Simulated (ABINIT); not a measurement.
Runs of ABINIT 10.8.3 (patched build) on TaN. It takes space group Fm-3m (No. 225, cubic). Conventional cell: a = 4.423 Å, b = 4.423 Å, c = 4.423 Å, α = 90.00°, β = 90.00°, γ = 90.00°. Ta (site symmetry m-3m) has 6 N at 2.21 Å as nearest neighbours. N (site symmetry m-3m) is surrounded by 6 Ta at 2.21 Å. The cell comes from a database or a generator and needn't be the stable form of this composition.

```csv
task,level,potentials or basis,spin,cutoff (eV),dispersion computed by,fine-grid cutoff,gap on the mesh (eV),pressure (GPa),V0 of scaled cells (Å³/atom),B0 (GPa)
equation of state,LDA-PZ,JTH PAW LDA v2.0,off,680,-,1278.94 eV,-,-,10.27,377
band structure,PBEsol,JTH PAW PBE v2.0,off,707,-,1306.15 eV,none,(d),-,-
equation of state,revPBE+D3,JTH PAW PBE v2.0,off,707,-,1306.15 eV,-,-,(a),356
equation of state,PBE+D3,JTH PAW PBE v2.0,off,707,-,1306.15 eV,-,-,10.54,(c)
equation of state,BP86+D3,JTH PAW PBE v2.0,off,707,-,1306.15 eV,-,-,(b),366
band structure,PBE,SG15 NC PBE v1.2,off,1143,-,-,none,-1.5,-,-
band structure,BLYP,JTH PAW PBE v2.0,"SOC, no magnetisation",707,-,1306.15 eV,none,10.7,-,-
```

Alike in all rows: cell as given; k mesh 10 × 10 × 10; smearing fermi-dirac 0.05 eV.

Estimate the missing entries.

(a) 10.44; (b) 10.36; (c) 350; (d) -10.5.

Caveats: pressures at fixed basis lie under the slope of the energies (some runs); the PAW data sets were made with another functional, which shifts forces and pressure a little (some runs); spin-orbit coupling is left out, which moves the levels of the heavy elements (some runs).

A k mesh can miss the band edges, and rows without SOC leave out spin-orbit coupling on Ta.

A gap of «none» marks a metal or a gap under the smearing width.

The runs don't all hold the same shells in valence.

Wall time of the runs with 2 atoms in the input: PBEsol band structure, 80 s; LDA-PZ equation of state, 2.2 min; PBE+D3 equation of state, 2.4 min; PBE band structure, 2.5 min; revPBE+D3 equation of state, 2.6 min; BP86+D3 equation of state, 2.8 min; BLYP band structure with spin-orbit coupling, 6.7 min. They ran on one thread of Arm Neoverse V1. Launch command: `abinit run.abi > log 2>&1`. The times give a sense of scale, and aren't a controlled comparison. The hosts were shared with other jobs.
